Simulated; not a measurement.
# NaB₃H₈: Coordination and ¹¹B quadrupole coupling

Cell: a Materials Project structure (computed, not necessarily an observed phase), atoms as given.

Space group Pmn2_1 (No. 31); a = 8.1508, b = 5.7501, c = 4.6848 Å.

| site | Wyckoff | site symmetry | x | y | z |
| --- | --- | --- | --- | --- | --- |
| Na | 2a | m.. | 0.5000 | 0.5491 | 0.5901 |
| B3 | 4b | 1 | 0.3909 | 0.2572 | 0.0958 |
| B7 | 2a | m.. | 0.5000 | 0.9999 | 0.1933 |
| H9 | 4b | 1 | 0.3350 | 0.2860 | 0.8589 |
| H13 | 4b | 1 | 0.3291 | 0.3801 | 0.2768 |
| H17 | 4b | 1 | 0.3301 | 0.0598 | 0.1597 |
| H21 | 2a | m.. | 0.5000 | 0.9520 | 0.4449 |
| H23 | 2a | m.. | 0.5000 | 0.8343 | 0.0329 |

One atom of each set is listed.

All values are calculated (DFT, r2SCAN, plane waves and PAW, scalar-relativistic, 500 eV cutoff, Γ-centred 4×5×7 k-points, Fermi–Dirac smearing 0.05 eV), not measured.

Q(¹¹B) = 40.59 mb.

Q: Order the B environments from the weakest to the strongest quadrupole coupling.
A. B3: 3 H at 1.21–1.27 Å, 2 B at 1.78–1.79 Å; also 2 Na at 2.99–3.04 Å
B. B7: 4 H at 1.21–1.44 Å, 2 B at 1.79 Å; also 1 Na at 3.19 Å

A: A (1.01 MHz, η = 0.30), B (1.85 MHz, η = 0.70).

Like point charges on the first shell alone (each adding as 1/d³) would put B3 above B7: the covalent part of each bond and the atoms beyond the first shell count as well.

The run behind this (24 atoms in its input) took 1.7 min of wall time on one thread of Arm Neoverse V1. The command was `dft run input.yaml --threads 1 --pin off --max-ram 2560MiB --backend cpu --events-out ev --progress --plain --runs-dir out`. The host was shared, so the time is rough. The program was a development build.
